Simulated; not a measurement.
Runs of the program on NaMgF3. The structure is cubic, space group Pm-3m (No. 221). The conventional cell has a = 3.951 Å, b = 3.951 Å, c = 3.951 Å, α = 90.00°, β = 90.00°, γ = 90.00°. Mg (site symmetry m-3m) has 6 F at 1.98 Å as nearest neighbours. Around Na (site symmetry m-3m) lie 12 F at 2.79 Å. F (site symmetry 4/mmm) is surrounded by 2 Mg at 1.98 Å. The cell comes from a database or a generator and needn't be the stable form of this composition.

```tsv
level	gap on the mesh (eV)	pressure (GPa)	relaxed volume (Å³/atom)
PBEsol+D3(BJ)-ATM	6.12	0.0	11.69
PBEsol+D3(BJ)	6.14	0.0	(b)
PBEsol	(a)	0.0	11.93
PBEsol+D4	6.06	0.0	(c)
```

Alike in all rows: task relaxation of cell and atoms; potentials or basis built-in PAW; no spin polarisation; cell relaxed; k mesh 7 × 7 × 7; cutoff (eV) 420; smearing fermi-dirac 0.05 eV.

Task: Fill in the values left out.

Result: (a) 6.03; (b) 11.65; (c) 11.85.

Caveats: odd divisions of the mesh miss points on the zone boundary, where band edges often lie, so the gap on the mesh can be too wide; the plane-wave basis is chosen anew once the cell has moved, so the energies of steps on either side of that aren't comparable; the PAW data sets come from PBE, with cores solved anew for the run's functional, which leaves a small shift of forces and pressure.

A k mesh can miss the band edges.

Cost: 4 timed runs behind this (inputs of 5 atoms) needed 3.8 to 5.1 s of wall time each, on 2 threads of Intel Xeon 6975P-C (Granite Rapids). Of these: PBEsol cell relaxation, 3.8 s; PBEsol+D3(BJ) cell relaxation, 4.4 s; PBEsol+D4 cell relaxation, 5 s. Each time covers all that its run computed. The hosts were shared, and the program was a development build.
